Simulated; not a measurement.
# NbB2 (P6/mmm): notebook

The runs below take NbB2 through relaxation of cell and atoms, single point, with revPBE, BLYP, PBE.

Everything below comes from runs of the program. Logs are shortened: lines on timing, memory, paths and dates and some standing lists are left out, and cuts for length are marked.

## (1) The structure

The structure is hexagonal, space group P6/mmm (No. 191). Conventional cell: a = 3.086 Å, b = 3.086 Å, c = 3.306 Å, α = 90.00°, β = 90.00°, γ = 120.00°. Nb (site symmetry 6/mmm) is surrounded by 12 B at 2.43 Å. B (site symmetry -6m2) has 3 B at 1.78 Å as nearest neighbours.

## (2) Relaxation of cell and atoms, revPBE

Contents of input.yaml:

```yaml
crystal:
  lattice:
    - [3.086, 0.0, 0.0]
    - [-1.543, 2.6725543961, 0.0]
    - [0.0, 0.0, 3.306]
  atoms:
    - { symbol: Nb, position: [0.0, 0.0, 0.0] }
    - { symbol: B, position: [0.6666666667, 0.3333333333, 0.5] }
    - { symbol: B, position: [0.3333333333, 0.6666666667, 0.5] }
hamiltonian:
  xc: revpbe
  pseudopotentials: { kind: paw }
kpoints:
  mp_grid: { grid: [10, 10, 8] }
scf:
  occupations: { method: fermi_dirac, width: 0.05 }
output:
  forces: true
  stress: true
relax:
  f_tol: 0.01
  max_steps: 40
  cell: { stress_tol: 0.05 }
```

Potentials or basis: built-in PAW.

Command:

```sh
$ dft run input.yaml --threads 2 --pin off --max-ram 5632MiB --backend cpu --events-out ev --progress --plain --runs-dir out
```

What it wrote:

```text
Warning: RAYON_NUM_THREADS=2 ignored (pool sized by the plan → 2); use --threads N
Engine: dft, x86_64-unknown-linux-gnu
Pseudopotentials: kind: paw
Pseudopotential: Nb, paw, valence charge 13, recommended cutoff 420 eV (normal), Nb.paw
Pseudopotential: B, paw, valence charge 3, recommended cutoff 420 eV (normal), B.paw
Functional definition: revPBE
  parameter kappa = 1.245
  parameter beta = 0.06672455060314922
  exchange = pbe_x(kappa = kappa, mu = beta*pi^2/3)
  correlation = pbe_c(beta = beta)
Crystal: 3 atoms, lattice volume = 27.266 Å³
Basis set: ecut = 420 eV, 551 PW (Γ), exchange–correlation on 48×48×48 points (8 copies of the dense FFT grid, shifted against one another)
Bands: 14, of which v1, the nominal top of the filled ones, is band 10 counted from 1 (9 counted from 0)
Symmetry: 24 space group operations
Space group: P6/mmm (ITA 191), of the structure as read, at distance tolerance 3.0e-5 Å
k-points: 70 of 800
Non-local potential: Nb, projectors of the file, l = 0: 3, l = 1: 2, l = 2: 2, l = 3: 1
Non-local potential: B, projectors of the file, l = 0: 2, l = 1: 2, l = 2: 1
PAW form: soft (Blöchl's): semilocal exchange-correlation on the pseudo side does not see the compensation charge
PAW frozen core: Nb, regenerated for the run's functional, and the local potential with it (the file was generated under x = pbe(κ = 0.804, μ = 0.2195149727645171), c = pbe(β = 0.06672455060314922))
PAW frozen core: B, regenerated for the run's functional, and the local potential with it (the file was generated under x = pbe(κ = 0.804, μ = 0.2195149727645171), c = pbe(β = 0.06672455060314922))
PAW one-centre angular grid: Nb, 590 points (default); XC on 64 Gauss nodes
PAW one-centre angular grid: B, 110 points (default); XC on 64 Gauss nodes
Initial density: superposition of atomic densities (neutral atoms: chi_scale 0, normalization atom), corrected by the library's trained network
Initial wavefunctions: pseudopotential atomic-orbital guess
Functional: x = revpbe(κ = 1.245, μ = 0.2195149727645171), c = pbe(β = 0.06672455060314922)
SCF iter   1: F=—  HF=-4872.756395 eV  |F-HF|=—  |Δ(HF+E_count)|=         —  Δρ=2.51e-3  dr2=1.48e-3  ethr=1.77e-3  ⟨swp⟩=5.8  Hψ=5280  notcnv=0
preconditioner: auto → none  [metal: Δε(μ)=0.072 eV  Ē_g=9.450 eV  σ=0.050 eV  W_gap=0.33  n_scr=8 (ndim 8)  ℏωp=23.6 eV  f_vac=0.000  D(μ)=1.28/eV (n_scr^D=8)  sad-step TF]
SCF iter   2: F=—  HF=-4872.756009 eV  |F-HF|=—  |Δ(HF+E_count)|=   3.86e-4  Δρ=1.57e-3  dr2=7.24e-4  ethr=7.78e-6  ⟨swp⟩=1.3  Hψ=1634  notcnv=0
SCF iter   3: F=—  HF=-4872.755860 eV  |F-HF|=—  |Δ(HF+E_count)|=   1.49e-4  Δρ=4.01e-4  dr2=2.78e-5  ethr=3.81e-6  ⟨swp⟩=2.0  Hψ=1314  notcnv=0
SCF iter   4: F=—  HF=-4872.755850 eV  |F-HF|=—  |Δ(HF+E_count)|=   1.06e-5  Δρ=1.04e-4  dr2=1.47e-6  ethr=1.46e-7  ⟨swp⟩=2.0  Hψ=1571  notcnv=0
SCF iter   5: F=—  HF=-4872.755849 eV  |F-HF|=—  |Δ(HF+E_count)|=   7.42e-8  Δρ=3.27e-5  dr2=1.83e-7  ethr=7.76e-9  ⟨swp⟩=2.1  Hψ=1629  notcnv=0
SCF iter   6: F=-4872.755849 eV  HF=-4872.755849 eV  |F-HF|=1.34e-8  |Δ(HF+E_count)|=   6.77e-8  Δρ=1.10e-5  dr2=1.82e-8  ethr=5.26e-10  ⟨swp⟩=4.0  Hψ=2925  notcnv=0
SCF 1 converged in 6 iterations: F = -4872.755849 eV  dr2 = 1.82e-8
relax step   1: F+E_penalty+E_count = -4872.75584939 eV  Δ(F+E_penalty+E_count) = +0.000e0 eV  max|allowed force component| = 2.220e-16 eV/Å  Δτ_max = 0.0000 Å  P = +9.443 GPa  Ω = 27.266 Å³  (6 SCF iters, dr2 threshold 1.00e-7 eV, accepted)
Crystal: 3 atoms, lattice volume = 28.252 Å³
Basis set: ecut = 420 eV, 563 PW (Γ), exchange–correlation on 48×48×48 points (8 copies of the dense FFT grid, shifted against one another)
Initial density: handed on by an earlier stage of this run
Initial wavefunctions: those handed on with the density
iter 1 solved again at ethr=1.41e-4 eV; its pass at ethr=3.10e-3 eV (dr2=2.67e-2 eV) is discarded
SCF iter   1: F=—  HF=-4872.785501 eV  |F-HF|=—  |Δ(HF+E_count)|=         —  Δρ=6.89e-3  dr2=2.74e-2  ethr=1.41e-4  ⟨swp⟩=1.0  Hψ=6178  notcnv=0
preconditioner: auto → none  [metal: Δε(μ)=0.076 eV  Ē_g=9.128 eV  σ=0.050 eV  W_gap=0.36  n_scr=8 (ndim 8)  ℏωp=23.2 eV  f_vac=0.000  D(μ)=1.31/eV (n_scr^D=8)]
SCF iter   2: F=—  HF=-4872.779584 eV  |F-HF|=—  |Δ(HF+E_count)|=   5.92e-3  Δρ=2.77e-3  dr2=4.03e-3  ethr=1.41e-4  ⟨swp⟩=1.9  Hψ=1144  notcnv=0
SCF iter   3: F=—  HF=-4872.778569 eV  |F-HF|=—  |Δ(HF+E_count)|=   1.01e-3  Δρ=3.30e-4  dr2=2.55e-5  ethr=2.12e-5  ⟨swp⟩=2.1  Hψ=1199  notcnv=0
SCF iter   4: F=—  HF=-4872.778566 eV  |F-HF|=—  |Δ(HF+E_count)|=   2.90e-6  Δρ=8.05e-5  dr2=7.74e-7  ethr=1.34e-7  ⟨swp⟩=2.3  Hψ=1400  notcnv=0
iter 5 did not close the SCF: its close was put off for the readings that it lacked (scf_convergence_deferred on its scf_iter line)
[... 50 lines left out ...]
SCF iter   1: F=—  HF=-4872.781010 eV  |F-HF|=—  |Δ(HF+E_count)|=         —  Δρ=3.85e-5  dr2=8.62e-7  ethr=4.55e-9  ⟨swp⟩=2.0  Hψ=5972  notcnv=0
preconditioner: auto → none  [metal: Δε(μ)=0.074 eV  Ē_g=9.208 eV  σ=0.050 eV  W_gap=0.34  n_scr=8 (ndim 8)  ℏωp=23.2 eV  f_vac=0.000  D(μ)=1.30/eV (n_scr^D=8)]
SCF iter   2: F=—  HF=-4872.781008 eV  |F-HF|=—  |Δ(HF+E_count)|=   1.54e-6  Δρ=1.50e-5  dr2=1.08e-7  ethr=4.54e-9  ⟨swp⟩=1.8  Hψ=1131  notcnv=0
iter 3 did not close the SCF: its close was put off for the readings that it lacked (scf_convergence_deferred on its scf_iter line)
SCF iter   3: F=-4872.781008 eV  HF=-4872.781008 eV  |F-HF|=1.56e-9  |Δ(HF+E_count)|=   2.90e-8  Δρ=2.79e-6  dr2=2.55e-9  ethr=5.68e-10  ⟨swp⟩=1.9  Hψ=1110  notcnv=0
iter 4 did not close the SCF: its close was put off for the readings that it lacked (scf_convergence_deferred on its scf_iter line)
SCF iter   4: F=-4872.781008 eV  HF=-4872.781008 eV  |F-HF|=7.28e-12  |Δ(HF+E_count)|=  6.08e-10  Δρ=5.84e-7  dr2=4.77e-11  ethr=1.34e-11  ⟨swp⟩=2.2  Hψ=1317  notcnv=0
iter 5 did not close the SCF: its close was put off for the readings that it lacked (scf_convergence_deferred on its scf_iter line)
SCF iter   5: F=-4872.781008 eV  HF=-4872.781008 eV  |F-HF|=3.64e-12  |Δ(HF+E_count)|=  1.55e-11  Δρ=1.17e-7  dr2=3.25e-12  ethr=1.00e-12  ⟨swp⟩=1.6  Hψ=1191  notcnv=0
SCF iter   6: F=-4872.781008 eV  HF=-4872.781008 eV  |F-HF|=9.09e-13  |Δ(HF+E_count)|=  9.09e-13  Δρ=1.43e-8  dr2=1.70e-14  ethr=1.00e-12  ⟨swp⟩=1.0  Hψ=2241  notcnv=0
SCF 6 converged in 6 iterations: F = -4872.781008 eV  dr2 = 1.70e-14
relax step   6: F+E_penalty+E_count = -4872.78100838 eV  Δ(F+E_penalty+E_count) = +5.951e-6 eV  max|allowed force component| = 4.379e-16 eV/Å  Δτ_max = 0.0000 Å  P = +0.003 GPa  Ω = 28.141 Å³  energy of the carried Pulay correction = -7.456e-6 eV  (6 SCF iters, dr2 threshold 1.63e-8 eV, accepted)
iter 1 solved again at ethr=3.11e-8 eV; its pass at ethr=3.10e-3 eV (dr2=5.91e-6 eV) is discarded
SCF iter   1: F=—  HF=-4872.781013 eV  |F-HF|=—  |Δ(HF+E_count)|=         —  Δρ=5.07e-7  dr2=5.13e-11  ethr=3.11e-8  ⟨swp⟩=3.0  Hψ=7808  notcnv=0
eigensolver tolerance schedule: the retry pair's looser diagonalisation over-reported the residual by 115159.30 of it (diagonalisation noise at an unbounded share of the residual, at the tolerance the schedule requests for it); recorded, not acted on — ethr = c·dr2/N_el stays at c = 1.0e-1
SCF iter   2: F=—  HF=-4872.781011 eV  |F-HF|=—  |Δ(HF+E_count)|=   1.59e-6  Δρ=3.15e-7  dr2=2.71e-11  ethr=1.00e-12  ⟨swp⟩=2.9  Hψ=2103  notcnv=0
iter 3 did not close the SCF: its close was put off for the readings that it lacked (scf_convergence_deferred on its scf_iter line)
SCF iter   3: F=-4872.781011 eV  HF=-4872.781011 eV  |F-HF|=2.73e-12  |Δ(HF+E_count)|=  1.82e-12  Δρ=2.13e-7  dr2=8.92e-12  ethr=1.00e-12  ⟨swp⟩=1.0  Hψ=980  notcnv=0
iter 4 did not close the SCF: its close was put off for the readings that it lacked (scf_convergence_deferred on its scf_iter line)
SCF iter   4: F=-4872.781011 eV  HF=-4872.781011 eV  |F-HF|=9.09e-13  |Δ(HF+E_count)|=  1.82e-12  Δρ=7.20e-8  dr2=2.10e-12  ethr=1.00e-12  ⟨swp⟩=1.0  Hψ=980  notcnv=0
iter 5 did not close the SCF: its close was put off for the readings that it lacked (scf_convergence_deferred on its scf_iter line)
SCF iter   5: F=-4872.781011 eV  HF=-4872.781011 eV  |F-HF|=9.09e-13  |Δ(HF+E_count)|=  9.09e-13  Δρ=4.08e-8  dr2=5.89e-13  ethr=1.00e-12  ⟨swp⟩=1.0  Hψ=980  notcnv=0
iter 6 did not close the SCF: its close was put off for the readings that it lacked (scf_convergence_deferred on its scf_iter line)
SCF iter   6: F=-4872.781011 eV  HF=-4872.781011 eV  |F-HF|=9.09e-13  |Δ(HF+E_count)|=  9.09e-13  Δρ=2.49e-8  dr2=2.36e-13  ethr=1.00e-12  ⟨swp⟩=1.0  Hψ=980  notcnv=0
SCF iter   7: F=-4872.781011 eV  HF=-4872.781011 eV  |F-HF|=1.82e-12  |Δ(HF+E_count)|=  1.82e-12  Δρ=1.11e-8  dr2=4.48e-14  ethr=1.00e-12  ⟨swp⟩=2.7  Hψ=3018  notcnv=0
SCF 7 converged in 7 iterations: F = -4872.781011 eV  dr2 = 4.48e-14
relax step   7: F+E_penalty+E_count = -4872.78101119 eV  Δ(F+E_penalty+E_count) = -2.811e-6 eV  max|allowed force component| = 3.454e-16 eV/Å  Δτ_max = 0.0000 Å  P = +0.003 GPa  Ω = 28.141 Å³  stress off target by 3.49e-3 GPa  SCF on the basis re-selected at this cell (its energy is not comparable with the rows above)  (7 SCF iters)
basis re-selected at this cell: Δ(F+E_penalty+E_count) = -2.811e-6 eV, ΔP = +0.000 GPa vs the last step (what re-selecting the basis moved, of the pressure what is left beyond the Pulay correction that the steps carried, after the strain that the cell walked since its last selection, with what the two solves' SCF thresholds leave and, on support functions, any second-order correction that the steps lacked; it is no measure of the basis error at this ecutwfc). This SCF's stress stands 3.49e-3 GPa from its target on what of the cell is left free (relax.cell.stress_tol is 5.00e-2 GPa) and its largest allowed force component is 3.45e-16 eV/Å (relax.f_tol is 1.00e-2 eV/Å): within both
SCF converged after 7 iterations
Free energy (F): -4872.781011 eV
Harris-Foulkes:  -4872.781011 eV  (|F-HF|=1.82e-12)
Internal energy: -4872.770837 eV  (E = F + TS)
E sigma→0 (E₀):  -4872.775924 eV
Entropy (-TS):   -0.010174 eV (-3.391 meV/atom)
Fermi energy:    18.175367 eV
--- Per-component energies (eV) ---
  E_band       = -23.818693
  E_kinetic    = 495.686320
  E_local      = -716.431091  (includes V_loc(G=0)·N_el)
  E_nonlocal   = 139.194723
  E_hartree    = 230.724804
  E_xc         = -242.337539
  E_vxc        = -292.486553  (∫ρ·V_xc dr)
  E_paw        = -3236.443411  (= ΣΔE_a)
  E_vpaw       = -111.231697  (= ΣTr[D̂ρ^β])
  E_aug_tail   = 0.000003  (compensation charges beyond the density's cutoff)
  E_ewald      = -1543.084942
  E_core_change = -0.079703  (= ΣΔE_core)
  E_smearing   = -0.010174  (= −TS)
  E_closure    = 0.000000  (closes the sum)
  Σ components = -4872.781011   (vs F -4872.781011, Δ=0.00e0)
--- Forces (eV/Å), atoms counted from 1 ---
  atom   1  Nb    -0.00000000     0.00000000     0.00000000
  atom   2  B     -0.00000000     0.00000000     0.00000000
  atom   3  B     -0.00000000    -0.00000000    -0.00000000
  max |Σ_I F_I| component: 1.48e-16 eV/Å
--- Stress (GPa, compression-positive) ---
        0.003488      -0.000000      -0.000000
       -0.000000       0.003488      -0.000000
       -0.000000      -0.000000       0.002269
  P = ⅓ Tr σ = 0.0031 GPa (0.031 kbar)
--- Relaxed structure (5 steps of the walk, 5 accepted, 2 SCFs on fresh bases) ---
  F+E_penalty+E_count = -4872.78101119 eV   max|allowed force component| = 3.454e-16 eV/Å   (the final SCF, on the basis selected at the relaxed cell)
  cell:  # Å, volume = 28.1409 Å³
    - [3.119485245805159, 1.1058154656423253e-32, -5.265787931630121e-34]
    - [-1.5597426229025795, 2.701553469598012, 1.0330118794684244e-18]
    - [-5.6411843492871225e-34, 1.2778551031626537e-18, 3.3391869744315534]
  atoms:
    - { symbol: Nb, position: [-1.826526190731605e-34, -7.406502188671582e-35, 0.0] }
    - { symbol: B, position: [0.6666666666666666, 0.3333333333333333, 0.5] }
    - { symbol: B, position: [0.3333333333333333, 0.6666666666666666, 0.5] }
```

Run time: 2.1 s. Hardware: 2 threads of AMD EPYC 9R45 (Zen 5), shared host; peak memory 0.4 GiB.

What came out:

| Quantity | Value |
| --- | --- |
| Free energy | -4872.7810 eV |
| Relaxed volume | 9.38 Å³/atom |
| Relaxed cell | a = 3.119 Å, b = 3.119 Å, c = 3.339 Å, α = 90.00°, β = 90.00°, γ = 120.00° |
| Space group after relaxing (to 0.05 Å) | P6/mmm (No. 191) |
| Energy gained by relaxing | 8.4 meV/atom |
| Ionic steps | 7 |
| Pressure after relaxing | 0.0 GPa |

Step by step:
```csv
step,energy change (eV),largest force (eV/Å),volume (Å³)
1,0.0000,0.0000,27.27
2,-0.0227,0.0000,28.25
3,-0.0239,0.0000,28.14
4,-0.0240,0.0000,28.13
5,-0.0252,0.0000,28.13
6,-0.0252,0.0000,28.14
7,-0.0252,0.0000,28.14
```

Final structure:
```
CELL_PARAMETERS angstrom
3.11949 0.00000 0.00000
-1.55974 2.70155 0.00000
0.00000 0.00000 3.33919
ATOMIC_POSITIONS crystal
Nb 0.00000 0.00000 0.00000
B 0.66667 0.33333 0.50000
B 0.33333 0.66667 0.50000
```

Caveat: the plane-wave basis is chosen anew once the cell has moved, so the energies of steps on either side of that aren't comparable; the PAW data sets come from PBE, with cores solved anew for the run's functional, which leaves a small shift of forces and pressure.

(Continued in part 2 of 2.)
